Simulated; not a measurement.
Wanted: the native input for a run.

```
Task                                : band structure
Functional                          : PBEsol
Potentials or basis                 : built-in PAW
Cutoff                              : 420 eV (not typed: the program's choice for these potentials)
k mesh                              : 9 × 9 × 2
Occupations                         : fermi-dirac, width 0.05 eV
Spin                                : no spin polarisation
Hubbard terms                       : W d U = 1 eV
Path                                : [["G", "M", "K", "G", "A", "L", "H", "A"], ["L", "M"], ["K", "H"]]
Points for each segment of the path : 14
Hubbard projectors                  : ortho-atomic (the default)
Double counting                     : fll (the default)
```

The system is WSeS, a slab with vacuum.

```
CELL_PARAMETERS angstrom
3.24783 0.00000 0.00000
-1.62392 2.81270 0.00000
0.00000 0.00000 22.77338
ATOMIC_POSITIONS crystal
W 0.33333 0.66667 0.45132
W 0.00000 0.00000 0.15055
Se 0.00000 0.00000 0.37720
Se 0.00000 0.00000 0.52538
S 0.33333 0.66667 0.21810
S 0.33333 0.66667 0.08305
```

One way to write it, as run:

input.yaml

```yaml
crystal:
  lattice:
    - [3.2478306547, 0.0, 0.0]
    - [-1.6239153274, 2.8127038542, 0.0]
    - [0.0, 0.0, 22.77338267]
  atoms:
    - { symbol: W, position: [0.3333333333, 0.6666666667, 0.4513228] }
    - { symbol: W, position: [0.0, 0.0, 0.15054715] }
    - { symbol: Se, position: [0.0, 0.0, 0.37720394] }
    - { symbol: Se, position: [0.0, 0.0, 0.52538137] }
    - { symbol: S, position: [0.3333333333, 0.6666666667, 0.21810246] }
    - { symbol: S, position: [0.3333333333, 0.6666666667, 0.08304627] }
hamiltonian:
  xc: pbesol
  pseudopotentials: { kind: paw }
  hubbard: { sites: [{ species: W, l: d, u_eff: 1.0 }] }
kpoints:
  mp_grid: { grid: [9, 9, 2] }
  band_path:
    path:
      - [[0.0, 0.0, 0.0], [0.5, 0.0, 0.0], [0.3333333333, 0.3333333333, 0.0], [0.0, 0.0, 0.0], [0.0, 0.0, 0.5], [0.5, 0.0, 0.5], [0.3333333333, 0.3333333333, 0.5], [0.0, 0.0, 0.5]]
      - [[0.5, 0.0, 0.5], [0.5, 0.0, 0.0]]
      - [[0.3333333333, 0.3333333333, 0.0], [0.3333333333, 0.3333333333, 0.5]]
    npoints: 14
scf:
  occupations: { method: fermi_dirac, width: 0.05 }
  n_extra_bands: 15
output:
  forces: true
  stress: true
  eigenvalues: true
  fatbands: false
  write_density: true
  write_potential: true
  elf: true
  volumetric_format: npy
```

Potentials or basis: built-in PAW.

Launch:

```sh
$ dft run input.yaml --threads 2 --pin off --max-ram 5632MiB --backend cpu --events-out ev --progress --plain --runs-dir out
```

It gave:

```json
{"Largest force": "0.117 eV/Å", "Band gap on the k mesh": "0.75 eV, direct", "Band gap along the path": "0.75 eV, direct"}
```

Caveat: spin-orbit coupling is left out, which moves the levels of the heavy elements; the PAW data sets come from PBE, with cores solved anew for the run's functional, which leaves a small shift of forces and pressure.

It took 23 s on 2 threads of Intel(R) Xeon(R) 6975P-C (Granite Rapids) (shared host), peak memory 1.5 GiB.
